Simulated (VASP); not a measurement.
# ZnCl2 (R-3m) in VASP: single point with r2SCAN

Aim: the single point of ZnCl2 with r2SCAN.

All numbers are computed with VASP 6.6.1; they aren't measurements. Logs are shortened: lines on timing, memory, paths and dates and some standing lists are left out, and cuts for length are marked.

**1. The cell of the first run**

It takes space group R-3m (No. 166, trigonal). Conventional cell: a = 3.625 Å, b = 3.625 Å, c = 17.427 Å, α = 90.00°, β = 90.00°, γ = 120.00°. Around Zn (site symmetry -3m) lie 6 Cl at 2.48 Å. Cl (site symmetry 3m) is surrounded by 3 Zn at 2.48 Å.

**2. Single point, r2SCAN (biaxial_xy strain +2.6%)**

The input, POSCAR:

```
ZnCl2
1.0
    1.8125112741      1.0464538720      5.8091232317
   -1.8125112741      1.0464538720      5.8091232317
    0.0000000000     -2.0929077440      5.8091232317
Zn Cl
1 2
Direct
    0.0000000000      0.0000000000      0.0000000000
    0.2569855866      0.2569855866      0.2569855866
    0.7430144134      0.7430144134      0.7430144134
```

The input, INCAR.step1:

```
  ALGO = Normal
  EDIFF = 1E-4
  ENCUT = 520
  GGA = PE
  ISMEAR = 0
  LASPH = T
  LCHARG = F
  LREAL = F
  LWAVE = T
  NBANDS = 20
  NELM = 100
  PREC = Accurate
  SIGMA = 0.01
```

The input, INCAR.step2:

```
  ALGO = Normal
  EDIFF = 1E-6
  ENCUT = 520
  ISIF = 2
  ISMEAR = 0
  ISTART = 1
  LASPH = T
  LCHARG = F
  LMIXTAU = T
  LREAL = F
  LWAVE = F
  METAGGA = R2SCAN
  NBANDS = 20
  NELM = 100
  PREC = Accurate
  SIGMA = 0.01
```

The input, KPOINTS:

```
k-points
0
Gamma
  8 8 8
```

Potentials or basis: VASP PAW PBE potentials, release 64 (Zn, Cl).

Launch:

```sh
> cat potpaw_PBE.64/Zn/POTCAR potpaw_PBE.64/Cl/POTCAR > POTCAR
> cp INCAR.step1 INCAR
> mpirun -np 1 vasp_std > vasp.out
> cp INCAR.step2 INCAR
> mpirun -np 1 vasp_std > vasp.out
```

OUTCAR:

```text
EDIFF = 1E-6
   ENCUT = 520
   ISIF = 2
   ISMEAR = 0
   ISTART = 1
   LASPH = T
   LREAL = F
   METAGGA = R2SCAN
   NELM = 100
   PREC = Accurate

 ion  position               nearest neighbor table
   1  0.000  0.000  0.000-   3 2.48   2 2.48   3 2.48   3 2.48   2 2.48   2 2.48
   2  0.257  0.257  0.257-   1 2.48   1 2.48   1 2.48
   3  0.743  0.743  0.743-   1 2.48   1 2.48   1 2.48

  LATTYP: Found a trigonal (rhomboedric) cell.
 ALAT       =     6.1746397098
 COS(alpha) =     0.8276671042

  Lattice vectors:

 A1 = (   1.8125112741,   1.0464538720,   5.8091232317)
 A2 = (  -1.8125112741,   1.0464538720,   5.8091232317)
 A3 = (   0.0000000000,  -2.0929077440,   5.8091232317)

Analysis of symmetry for initial positions (statically):
=====================================================================
 Subroutine PRICEL returns:
 Original cell was already a primitive cell.

 Routine SETGRP: Setting up the symmetry group for a
 trigonal (rhombohedral) supercell.

 Subroutine GETGRP returns: Found 12 space group operations
 (whereof 12 operations were pure point group operations)
 out of a pool of 12 trial point group operations.

The static configuration has the point symmetry D_3d.

Analysis of symmetry for dynamics (positions and initial velocities):
=====================================================================
 Subroutine PRICEL returns:
 Original cell was already a primitive cell.

 Routine SETGRP: Setting up the symmetry group for a
 trigonal (rhombohedral) supercell.

 Subroutine GETGRP returns: Found 12 space group operations
 (whereof 12 operations were pure point group operations)
 out of a pool of 12 trial point group operations.

The dynamic configuration has the point symmetry D_3d.

 Subroutine INISYM returns: Found 12 space group operations
 (whereof 12 operations are pure point group operations),
 and found     1 'primitive' translations

----------------------------------------------------------------------------------------

                                     Primitive cell

  volume of cell :      66.1093

  direct lattice vectors                    reciprocal lattice vectors
     1.812511274  1.046453872  5.809123232     0.275860353  0.159268049  0.057381006
    -1.812511274  1.046453872  5.809123232    -0.275860353  0.159268049  0.057381006
     0.000000000 -2.092907744  5.809123232     0.000000000 -0.318536098  0.057381006

  length of vectors
     6.174639710  6.174639710  6.174639710     0.323663136  0.323663136  0.323663136

  position of ions in fractional coordinates (direct lattice)
     0.000000000  0.000000000  0.000000000
     0.256985587  0.256985587  0.256985587
     0.743014413  0.743014413  0.743014413

  ion indices of the primitive-cell ions
   primitive index   ion index
                 1           1
                 2           2
                 3           3

----------------------------------------------------------------------------------------

 KPOINTS: k-points

Automatic generation of k-mesh.
 Grid dimensions read from file:
 generate k-points for:    8    8    8

 Generating k-lattice:

  Cartesian coordinates                     Fractional coordinates (reciprocal lattice)
     0.034482544  0.019908506  0.007172626     0.125000000 -0.000000000  0.000000000
    -0.034482544  0.019908506  0.007172626    -0.000000000  0.125000000  0.000000000
     0.000000000 -0.039817012  0.007172626     0.000000000  0.000000000  0.125000000

  Length of vectors
     0.040457892  0.040457892  0.040457892

  Shift w.r.t. Gamma in fractional coordinates (k-lattice)
     0.000000000  0.000000000  0.000000000

 Subroutine IBZKPT returns following result:
 ===========================================

 Found     65 irreducible k-points:

 Following reciprocal coordinates:
            Coordinates               Weight
  0.000000  0.000000  0.000000      1.000000
  0.125000  0.000000 -0.000000      6.000000
  0.250000  0.000000 -0.000000      6.000000
  0.375000  0.000000  0.000000      6.000000
  0.500000  0.000000 -0.000000      3.000000
  0.125000  0.125000 -0.000000      6.000000
[... 16 lines left out ...]
  0.250000  0.125000  0.125000      6.000000
  0.375000  0.125000  0.125000      6.000000
 [... further k-points ...]
   k-points           NKPTS =     65   k-points in BZ     NKDIM =     65   number of bands    NBANDS=     20
   number of dos      NEDOS =    301   number of ions     NIONS =      3
   total plane-waves  NPLWV = 110592
   dimension x,y,z NGX =    48 NGY =   48 NGZ =   48
   dimension x,y,z NGXF=    96 NGYF=   96 NGZF=   96
   ions per type =               1   2
   NGX,Y,Z   is equivalent  to a cutoff of  12.92, 12.92, 12.92 a.u.
   NGXF,Y,Z  is equivalent  to a cutoff of  25.85, 25.85, 25.85 a.u.
 SYSTEM =  unknown system
   PREC   = accura    normal or accurate (medium, high low for compatibility)
   ISTART =      1    job   : 0-new  1-cont  2-samecut
   ICHARG =      0    charge: 1-file 2-atom 10-const
   ISPIN  =      1    spin polarized calculation?
   LNONCOLLINEAR =      F non collinear calculations
   LSORBIT =      F    spin-orbit coupling
   LASPH  =      T    aspherical Exc in radial PAW
   ENCUT  =  520.0 eV  38.22 Ry    6.18 a.u.  11.48 11.48 11.48*2*pi/ulx,y,z
   NELM   =    100;   NELMIN=  2; NELMDL=  0     # of ELM steps
   EDIFF  = 0.1E-05   stopping-criterion for ELM
   LREAL  =      F    real-space projection
[... 7 lines left out ...]
   TEBEG  =    0.0;   TEEND  =   0.0 temperature during run
   PSTRESS=    0.0 pullay stress
   NELECT =      26.0000    total number of electrons
   NUPDOWN=      -1.0000    fix difference up-down
   EMIN   =  10.00;   EMAX   =-10.00  energy-range for DOS
   EFERMI =   0.00;   METHOD = LEGACY
   ISMEAR =     0;   SIGMA  =   0.01  broadening in eV -4-tet -1-fermi 0-gaus
   EFERMI_NEDOS =   21; number of points for ismear=-14 and -15
   IALGO  =     38    algorithm
   IMIX   =      4    mixing-type and parameters
     AMIX     =   0.40;   BMIX     =  1.00
     AMIX_MAG =   1.60;   BMIX_MAG =  1.00
  volume/ion in A,a.u.               =      22.04       148.71
  Fermi-wavevector in a.u.,A,eV,Ry     =   1.199440  2.266612 19.574096  1.438655
  Thomas-Fermi vector in A             =   2.335302
   LORBIT       =      0    0 simple, 1 ext, 2 COOP (PROOUT), +10 PAW based schemes
   METAGGA = R2SCAN    functional components
   LHFCALC =     F    Hartree Fock is set to
   AEXX    =    0.0000 exact exchange contribution
   IVDW    =     0    specifies the selected vdW correction
   LEPSILON=     F    determine dielectric tensor
   LRPA    =     F    only Hartree local field effects (RPA)
 non-spin polarized calculation
 Gauss-broadening in eV      SIGMA  =   0.01
  energy-cutoff  :      520.00
  volume of cell :       66.11
 maximum number of plane-waves:      1798
 NGX is ok and might be reduce to    48
   NGX = 23   NGY = 23   NGZ = 23

 number of electron      25.9999993 magnetization

 Free energy of the ion-electron system (eV)
  ---------------------------------------------------
  ext. energy  EPLUGINS =         0.00000000
  ---------------------------------------------------
  free energy    TOTEN  =       -24.95025059 eV

  energy without entropy =      -24.95025059  energy(sigma->0) =      -24.95025059

 E-fermi :  -0.3248     XC(G=0):  -9.5124

 val. band max:       -0.3815949262   @ k =  -0.1250   0.2500   0.1250
 cond. band min:       4.3771959735   @ k =   0.0000   0.0000   0.0000
 fundamental gap:      4.7587908997
 Fermi energy:        -0.3247727977

 k-point     1 :       0.0000    0.0000    0.0000
  band No.  band energies     occupation
      1     -15.2082      2.00000
      2     -14.1916      2.00000
      3      -5.5405      2.00000
      4      -5.5405      2.00000
      5      -5.4875      2.00000
      6      -5.0554      2.00000
[... 12 lines left out ...]
     19      12.3044      0.00000
     20      12.3044      0.00000

 k-point     2 :       0.1250    0.0000   -0.0000
  band No.  band energies     occupation
      1     -15.1092      2.00000
      2     -14.1695      2.00000
      3      -5.5216      2.00000
      4      -5.5162      2.00000
      5      -5.4156      2.00000
      6      -5.0767      2.00000
[... 12 lines left out ...]
     19      11.9408      0.00000
     20      12.5725      0.00000

 k-point     3 :       0.2500    0.0000   -0.0000
  band No.  band energies     occupation
      1     -14.8463      2.00000
      2     -14.1259      2.00000
      3      -5.4697      2.00000
      4      -5.4611      2.00000
      5      -5.2479      2.00000
      6      -5.1527      2.00000
[... 12 lines left out ...]
     19      11.5856      0.00000
     20      12.4680      0.00000

 k-point     4 :       0.3750    0.0000    0.0000
  band No.  band energies     occupation
      1     -14.5195      2.00000
      2     -14.1226      2.00000
      3      -5.4493      2.00000
      4      -5.4282      2.00000
      5      -5.2695      2.00000
      6      -5.0658      2.00000
[... 12 lines left out ...]
     19      10.8657      0.00000
     20      12.2754      0.00000

 k-point     5 :       0.5000    0.0000   -0.0000
  band No.  band energies     occupation
      1     -14.2993      2.00000
      2     -14.1979      2.00000
      3      -5.5301      2.00000
      4      -5.4492      2.00000
      5      -5.2354      2.00000
      6      -4.9693      2.00000
[... 12 lines left out ...]
     19      11.6439      0.00000
     20      12.3346      0.00000

 k-point     6 :       0.1250    0.1250   -0.0000
  band No.  band energies     occupation
      1     -15.1043      2.00000
      2     -14.1764      2.00000
      3      -5.5184      2.00000
      4      -5.5162      2.00000
      5      -5.4128      2.00000
      6      -5.0769      2.00000
[... 12 lines left out ...]
     19      11.9053      0.00000
     20      12.5367      0.00000

 k-point     7 :       0.2500    0.1250    0.0000
  band No.  band energies     occupation
      1     -14.9196      2.00000
      2     -14.1470      2.00000
      3      -5.4868      2.00000
      4      -5.4709      2.00000
      5      -5.2980      2.00000
      6      -5.1087      2.00000
[... 12 lines left out ...]
     19      11.8285      0.00000
     20      12.3602      0.00000
[... 277 lines left out ...]
 k-point    20 :      -0.3750    0.3750    0.0000
  band No.  band energies     occupation
      1     -14.2403      2.00000
      2     -14.1453      2.00000
      3      -5.3933      2.00000
      4      -5.3657      2.00000
      5      -5.1502      2.00000
      6      -5.0782      2.00000
[... 12 lines left out ...]
     19      11.7945      0.00000
     20      13.1494      0.00000

 k-point    21 :       0.5000    0.5000   -0.0000
  band No.  band energies     occupation
      1     -14.3439      2.00000
      2     -14.1458      2.00000
      3      -5.5940      2.00000
      4      -5.4415      2.00000
      5      -5.1742      2.00000
      6      -4.9741      2.00000
[... 12 lines left out ...]
     19      11.9769      0.00000
     20      14.0227      0.00000

 k-point    22 :       0.1250    0.1250    0.1250
  band No.  band energies     occupation
      1     -15.1924      2.00000
      2     -14.2141      2.00000
      3      -5.5400      2.00000
      4      -5.5400      2.00000
      5      -5.4667      2.00000
      6      -5.0554      2.00000
[... 12 lines left out ...]
     19      12.3568      0.00000
     20      12.3568      0.00000

 k-point    23 :       0.2500    0.1250    0.1250
  band No.  band energies     occupation
      1     -15.0847      2.00000
      2     -14.2033      2.00000
      3      -5.5307      2.00000
      4      -5.5151      2.00000
      5      -5.3839      2.00000
      6      -5.0765      2.00000
[... 12 lines left out ...]
     19      11.8979      0.00000
     20      12.7137      0.00000

 k-point    24 :       0.3750    0.1250    0.1250
  band No.  band energies     occupation
      1     -14.8174      2.00000
      2     -14.1621      2.00000
      3      -5.4847      2.00000
      4      -5.4682      2.00000
      5      -5.2278      2.00000
      6      -5.1515      2.00000
[... 12 lines left out ...]
     19      11.1096      0.00000
     20      12.1151      0.00000

 [... further k-points ...]

------------------------ aborting loop because EDIFF is reached ----------------------------------------

  FORCE on cell =-STRESS in cart. coord.  units (eV):
  Direction    XX          YY          ZZ          XY          YZ          ZX
  --------------------------------------------------------------------------------------
  -------------------------------------------------------------------------------------
  Total       -0.7404072     -0.7404072      0.1746402      0.0000000      0.0000000      0.0000000
  in kB      -17.9439705    -17.9439705      4.2324528      0.0000000      0.0000000      0.0000000
  external PRESSURE =     -10.5518294 kB  Pullay stress =       0.0000000 kB

 VOLUME and BASIS-vectors are now :
 -----------------------------------------------------------------------------
  energy-cutoff  :      520.00
  volume of cell :       66.11
      direct lattice vectors                 reciprocal lattice vectors
     1.812511274  1.046453872  5.809123232     0.275860353  0.159268049  0.057381006
    -1.812511274  1.046453872  5.809123232    -0.275860353  0.159268049  0.057381006
     0.000000000 -2.092907744  5.809123232     0.000000000 -0.318536098  0.057381006

 POSITION                                       TOTAL-FORCE (eV/Angst)
 -----------------------------------------------------------------------------------
      0.00000      0.00000      0.00000         0.000000     -0.000000      0.000000
      0.00000      0.00000      4.47858        -0.000000      0.000000     -0.000680
      0.00000      0.00000     12.94879        -0.000000      0.000000      0.000680
 -----------------------------------------------------------------------------------
    total drift:                               -0.000000     -0.000000     -0.000000

  FREE ENERGIE OF THE ION-ELECTRON SYSTEM (eV)
  ---------------------------------------------------
  free  energy   TOTEN  =       -24.9502505894 eV

  energy  without entropy=      -24.9502505894  energy(sigma->0) =      -24.95025059
```

It took 23 min on 1 thread of AMD EPYC 7R43 (Zen 3), shared host; peak memory 0.35 GiB.

What came out:

```yaml
Free_energy: -24.9503 eV
Pressure: -1.1 GPa
Band_gap_on_the_k_mesh: 4.76 eV, indirect (least direct gap 4.89 eV)
```

Caveat: the PAW data sets were made with another functional, which shifts forces and pressure a little. A k mesh can miss the band edges.
